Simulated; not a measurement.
The system is BaFeO3.

```
CELL_PARAMETERS angstrom
4.02000 0.00000 0.00000
0.00000 4.02000 0.00000
0.00000 0.00000 4.02000
ATOMIC_POSITIONS crystal
Ba 0.00000 0.00000 0.00000
Fe 0.50000 0.50000 0.50000
O 0.50000 0.00000 0.50000
O 0.00000 0.50000 0.50000
O 0.50000 0.50000 0.00000
```

Base run:

| Property | Result |
| --- | --- |
| Program | unnamed code |
| Functional | PBEsol |
| Potentials or basis | built-in PAW |
| Cutoff | 420 eV |
| Density cutoff | 1680 eV |
| k mesh | 7 × 7 × 7 |
| Occupations | fermi-dirac, width 0.05 eV |
| Spin | collinear spin, ferromagnetic start |
| Starting moments | [0.0, 3.0, 0.0, 0.0, 0.0] μB |

Its results: band gap on the k mesh none (metal or under the smearing width); pressure -12.3 GPa; net moment 3.86 μB per cell; site moments Ba +0.01; Fe +2.99; O +0.18 μB.

Q: The run is repeated on the same cell with these changes: functional from PBEsol to LDA. What comes out?

A: Band gap on the k mesh none (metal or under the smearing width); pressure -17.3 GPa; net moment 3.83 μB per cell; site moments Ba +0.01; Fe +2.91; O +0.20 μB.

LDA binds more tightly than PBEsol, so the same cell stands under less pressure.

Caveats: a cell with one magnetic atom can't hold antiferromagnetic order, which such compounds often take; semilocal functionals often make such compounds metallic where correlation or magnetic order opens a gap, which also shifts bond lengths; the PAW data sets come from PBE, with cores solved anew for the run's functional, which leaves a small shift of forces and pressure.

Not every run made on this cell is shown here.

Wall-clock times with 5 atoms in the input: PBEsol band structure, 3.8 s on 2 threads of AMD EPYC 9R45 (Zen 5); LDA band structure, 19 s on one thread of Intel Xeon at 2.3 GHz. Launch command of the longer: `dft run input.yaml --threads 1 --pin off --max-ram 3584MiB --backend cpu --events-out ev --progress --plain --runs-dir out`. The times give a sense of scale, and aren't a controlled comparison. The hosts were shared, so the times are rough. The program was a development build.
